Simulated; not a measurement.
Structures of BaSn5: which is lowest?

Plane-wave DFT with scalar-relativistic PAW potentials, cutoff 420 eV, Γ-centred meshes chosen by cell and gap, Gaussian smearing with energies taken to zero width. Every cell was relaxed (cell and atoms) in a run of its own, within the symmetry of its start. Functional: PBE.

Relaxed structures (starts from databases or built by putting these elements on another compound's sites):
A. F-43m, 6 atoms in the computed cell, a = 9.066 Å; sites (symmetry × multiplicity) Ba -43m × 4, Sn -43m × 4 + .3m × 16; start: built
B. P6/mmm, 6 atoms in the computed cell, a = 5.436 Å, c = 7.235 Å; sites (symmetry × multiplicity) Ba 6/mmm × 1, Sn 3m. × 4 + 6/mmm × 1; start: database

Q: Rank them by energy. Could pressure change the order?

A:
```tsv
structure	group	E − E(lowest) (meV/atom)	V (Å³/atom)	gap on mesh (eV)
B	P6/mmm	0.0	30.86	0.00
A	F-43m	103	31.05	0.00
```

B is lowest, 103 meV/atom under A. The lowest is also the densest of these, so pressure wouldn't bring one of the others in at first order. Other structures may lie lower than all of these, and vibrations aren't counted.

Spin-orbit coupling is left out, which matters for the bands of heavy elements.

Of two timed runs behind this (PBE cell relaxation; inputs of 6 atoms), the shorter took 99 s of wall time and the longer 1.7 min, on 1 to 2 threads of Arm Neoverse V1 or Intel Xeon Platinum 8259CL (Skylake/Cascade Lake). The hosts were shared, and the program was a development build.
